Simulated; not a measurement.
Structures of ZrBr: which is lowest?

Plane-wave DFT with scalar-relativistic PAW potentials, cutoff 420 eV, Γ-centred meshes chosen by cell and gap, Gaussian smearing with energies taken to zero width. Every cell was relaxed (cell and atoms) in a run of its own, within the symmetry of its start. Functional: PBE.

Relaxed structures (starts from databases or built by putting these elements on another compound's sites):
A. Pmmn, 4 atoms in the computed cell, a = 3.761 Å, b = 4.432 Å, c = 7.396 Å; sites (symmetry × multiplicity) Zr mm2 × 2, Br mm2 × 2; start: built
B. R-3m, 4 atoms in the computed cell, a = 3.535 Å, c = 31.331 Å; sites (symmetry × multiplicity) Zr 3m × 6, Br 3m × 6; start: database

Question: Rank them by energy. Could pressure change the order?

Answer:
```csv
structure,group,E − E(lowest) (meV/atom),V (Å³/atom),gap on mesh (eV)
B,R-3m,0.0,28.26,0.00
A,Pmmn,441,30.82,0.00
```

B is lowest, 441 meV/atom under A. The lowest is also the densest of these, so pressure wouldn't bring one of the others in at first order. Other structures may lie lower than all of these, and vibrations aren't counted.

Each cell of ZrBr holds layers, and where no dispersion correction was added their binding is poorly described.

Of two timed runs behind this (PBE cell relaxation; inputs of 4 atoms), the shorter needed 2.4 min of wall time and the longer 11 min, on one thread of Arm Neoverse V2. Launch command: `dft run input.yaml --threads 1 --pin off --max-ram 2560MiB --backend cpu --events-out ev --progress --plain --runs-dir out`. The hosts were shared, and the program was a development build.
